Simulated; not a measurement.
Sn2Pt under changes of volume

One of the cells (22.102 Å³/atom); the others are scaled copies at fixed shape and fractional positions:

```
Pt Sn
1.0
     0.00000    3.21250    3.21250
     3.21250    0.00000    3.21250
     3.21250    3.21250    0.00000
Pt Sn
1 2
Direct
  0.00000 0.00000 0.00000
  0.75000 0.75000 0.75000
  0.25000 0.25000 0.25000
```

```yaml
Program: an electronic-structure code
Functional: LDA
Potentials_or_basis: built-in PAW
Cutoff: "420 eV (not typed: the program's choice for these potentials)"
k_mesh: 7 × 7 × 7
Occupations: fermi-dirac, width 0.05 eV
Spin: no spin polarisation
```

```csv
volume (Å³/atom),energy over the lowest point (meV/atom),pressure (GPa)
20.776,?,?
21.218,8.42,4.2
21.660,0.65,1.5
22.102,0.00,-0.9
22.544,5.62,-3.0
22.986,16.84,-4.9
23.428,32.93,-6.5
```

**Question.** What does the run at 20.776 Å³/atom give?

**Answer.** Energy over the lowest point 24.22 meV/atom; pressure 7.2 GPa.

Worked out: A Birch-Murnaghan fit of order 3 (a polynomial in V^(-2/3)) to the other rows has its minimum at 21.92 Å³/atom with B0 = V·E''(V) = 119 GPa and B' = 5.1. It gives 24.25 meV/atom at 20.776 Å³/atom, against the run's 24.22, and -dE/dV = 7.3 GPa, against 7.2.

Energies are extrapolated to zero smearing.

Caveats: the PAW data sets come from PBE, with cores solved anew for the run's functional, which leaves a small shift of forces and pressure.

Cost: 7 timed runs behind this (LDA single point; inputs of 3 atoms) needed 1 to 1.6 s of wall time each (median 1.1 s), on 2 threads of Arm Neoverse V2. Launch command: `dft run input.yaml --threads 2 --pin off --max-ram 5632MiB --backend cpu --events-out ev --progress --plain --runs-dir out`. The hosts were shared, and the program was a development build.
